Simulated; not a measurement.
Runs of the program on TaSeS. The structure is trigonal, space group P3m1 (No. 156). Conventional cell: a = 3.433 Å, b = 3.433 Å, c = 6.400 Å, α = 90.00°, β = 90.00°, γ = 120.00°. Around Ta (site symmetry 3m) lie 3 S at 2.49 Å and 3 Se at 2.62 Å. Se (site symmetry 3m) is surrounded by 3 Ta at 2.62 Å. Around S (site symmetry 3m) lie 3 Ta at 2.49 Å. The cell comes from a database or a generator and needn't be the stable form of this composition.

```tsv
task	level	spin	cell	k mesh	cutoff (eV)	target pressure (GPa)	points for each segment of the path	atoms under strain	gap on the mesh (eV)	pressure (GPa)
relaxation of cell and atoms	PBEsol	off	relaxed to 30 GPa	9 × 9 × 4	420	30	-	-	none	30.0
band structure	PBEsol	SOC, no magnetisation	as given	9 × 9 × 4	420	-	14	-	none	-4.4
relaxation of cell and atoms	PBEsol	off	relaxed to 20 GPa	9 × 9 × 4	420	20	-	-	none	20.0
phonons	PBEsol	off	as given	8 × 8 × 4	420	-	-	-	none	-
relaxation of cell and atoms	PBEsol	off	relaxed to 2 GPa	9 × 9 × 4	420	2	-	-	none	2.0
elastic constants	PBEsol	off	as given	8 × 8 × 4	420	-	-	relaxed	none	(a)
relaxation of cell and atoms	PBEsol	off	relaxed	9 × 9 × 4	420	0	-	-	none	0.0
```

Alike in all rows: potentials or basis built-in PAW; smearing fermi-dirac 0.05 eV.

**Question.** Estimate the missing entries.

**Answer.** (a) -2.3.

Caveats: this functional lacks dispersion, which binds the layers, so the pressure and a relaxed spacing across them are unreliable; the PAW data sets come from PBE, with cores solved anew for the run's functional, which leaves a small shift of forces and pressure; the plane-wave basis is chosen anew once the cell has moved, so the energies of steps on either side of that aren't comparable (some runs); elastic constants of metals need much finer meshes, so these are rough (some runs).

A k mesh can miss the band edges, and rows without SOC leave out spin-orbit coupling on Se, Ta.

A gap of «none» marks a metal or a gap under the smearing width.

Wall time of the runs: PBEsol cell relaxation (4 runs, 3 atoms), 26 to 32 s each; PBEsol band structure with spin-orbit coupling (3 atoms), 54 s; PBEsol phonon run, 64 s; PBEsol elastic-constant run (3 atoms), 6.9 min. They ran on 2 threads of Arm Neoverse V1 or Intel Xeon at 2.5 GHz (Skylake/Cascade Lake). Launch command: `dft run input.yaml --threads 2 --pin off --max-ram 5632MiB --backend cpu --events-out ev --progress --plain --runs-dir out`. This isn't a like-for-like benchmark. The hosts were shared, and the program was a development build.
